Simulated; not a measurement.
Here is a calculation.

Contents of input.yaml:

```yaml
crystal:
  lattice:
    - [1.89465, -7.4875, 0.0]
    - [1.89465, 7.4875, 0.0]
    - [0.0, 0.0, 3.7606]
  atoms:
    - { symbol: Zr, position: [0.106, 0.894, 0.25] }
    - { symbol: Zr, position: [0.894, 0.106, 0.75] }
    - { symbol: Ge, position: [0.441, 0.559, 0.25] }
    - { symbol: Ge, position: [0.559, 0.441, 0.75] }
    - { symbol: Ge, position: [0.75, 0.25, 0.25] }
    - { symbol: Ge, position: [0.25, 0.75, 0.75] }
hamiltonian:
  xc: pbe
  pseudopotentials: { kind: paw }
kpoints:
  mp_grid: { grid: [7, 7, 7] }
scf:
  occupations: { method: fermi_dirac, width: 0.05 }
output:
  forces: true
  stress: true
  eigenvalues: true
  write_density: true
  write_potential: true
  elf: true
  volumetric_format: npy
```

Potentials or basis: built-in PAW.

Run with:

```console
$ dft run input.yaml --threads 2 --pin off --max-ram 5120MiB --backend cpu --events-out ev --progress --plain --runs-dir out
```

(1) Estimate the band gap on the k mesh.

(2) What does it give for the largest force?

(3) Estimate the pressure.

## Answers

(1) none (metal or under the smearing width).

(2) 0.220 eV/Å.

(3) 4.6 GPa.

The PBE single point behind this (6 atoms in its input) took 14 s of wall time on 2 threads of Intel Xeon at 2.8 GHz (Skylake/Cascade Lake), with a peak memory of 0.62 GiB. The host was shared with other jobs. The program was a development build.
